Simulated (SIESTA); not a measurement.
Here is a SIESTA 5.4.2 calculation.

The input TaC.fdf:

```
SystemName                      TaC
SystemLabel                     TaC
NumberOfSpecies                 2
NumberOfAtoms                   2
%block ChemicalSpeciesLabel
  1  73 Ta
  2   6 C
%endblock ChemicalSpeciesLabel

LatticeConstant                 1.0 Ang
%block LatticeVectors
     0.0000010000     2.2333440000     2.2333440000
     2.2333440000     0.0000010000     2.2333440000
     2.2333440000     2.2333440000     0.0000010000
%endblock LatticeVectors
AtomicCoordinatesFormat         Ang
%block AtomicCoordinatesAndAtomicSpecies
     0.0000000000     0.0000000000     0.0000000000  1
     2.2333445000     2.2333445000     2.2333445000  2
%endblock AtomicCoordinatesAndAtomicSpecies

%block kgrid.MonkhorstPack
    8   0   0  0.0
    0   8   0  0.0
    0   0   8  0.0
%endblock kgrid.MonkhorstPack
XC.Functional                   VDW
XC.Authors                      BH
PAO.BasisSize                   DZ
PAO.EnergyShift                 0.005 Ry
Mesh.Cutoff                     1200 Ry
Spin                            polarized
%block DM.InitSpin
    1   0.000
    2   0.000
%endblock DM.InitSpin
OccupationFunction              FD
ElectronicTemperature           0.05 eV
MaxSCFIterations                120
SCF.MustConverge                false
SCF.Mixer.Method                Pulay
SCF.Mixer.Weight                0.25
SCF.Mixer.History               8
SCF.DM.Tolerance                1.0e-05
SCF.H.Tolerance                 1.0e-04 eV
WriteForces                     true
Charge.Mulliken                 end
Charge.Hirshfeld                end
Charge.Voronoi                  end
SaveRho                         true
SaveElectrostaticPotential      true
MD.TypeOfRun                    FC
FC.First                        1
FC.Last                         2
FC.Displacement                 0.04 Bohr
%block PolarizationGrids
  18 5 5
  5 18 5
  5 5 18
%endblock PolarizationGrids
BornCharge                      true
```

Contents of vibra.fdf:

```
SystemLabel                     TaC
NumberOfAtoms                   2
LatticeConstant                 1.0 Ang
%block LatticeVectors
     0.0000010000     2.2333440000     2.2333440000
     2.2333440000     0.0000010000     2.2333440000
     2.2333440000     2.2333440000     0.0000010000
%endblock LatticeVectors
AtomicCoordinatesFormat         NotScaledCartesianAng
%block AtomicCoordinatesAndAtomicSpecies
     0.0000000000     0.0000000000     0.0000000000 1 180.9479
     2.2333445000     2.2333445000     2.2333445000 2 12.0110
%endblock AtomicCoordinatesAndAtomicSpecies
SuperCell_1                     0
SuperCell_2                     0
SuperCell_3                     0
AtomicDispl                     0.04 Bohr
BandLinesScale                  ReciprocalLatticeVectors
%block BandLines
  1  0.0 0.0 0.0  \Gamma
%endblock BandLines
```

Potentials or basis: PseudoDojo 0.4 standard (PBE files), DZ (energy shift 0.005 Ry).

Run with:

```sh
$ siesta < TaC.fdf > TaC.out 2>&1
$ vibra < vibra.fdf > vibra.out
```

Question: Predict the highest phonon frequency at Γ, LO-TO splitting left out.

Answer: 551 cm⁻¹.

Question: What does it give for the net moment?

Answer: 0.00 μB per cell.

Phonon frequencies in cm⁻¹ (negative: imaginary):
| q point | frequencies |
| --- | --- |
| (0.000, 0.000, 0.000) | 0 0 0 551 551 551 |

Caveat: the basis has no polarisation orbitals. The run has no spin-orbit coupling, so splittings on Ta are missing.

Time and hardware: the SIESTA run behind this (2 atoms in its input) took 11 min of wall time on one thread of Arm Neoverse V1. The host was shared with other jobs, which can slow a run.
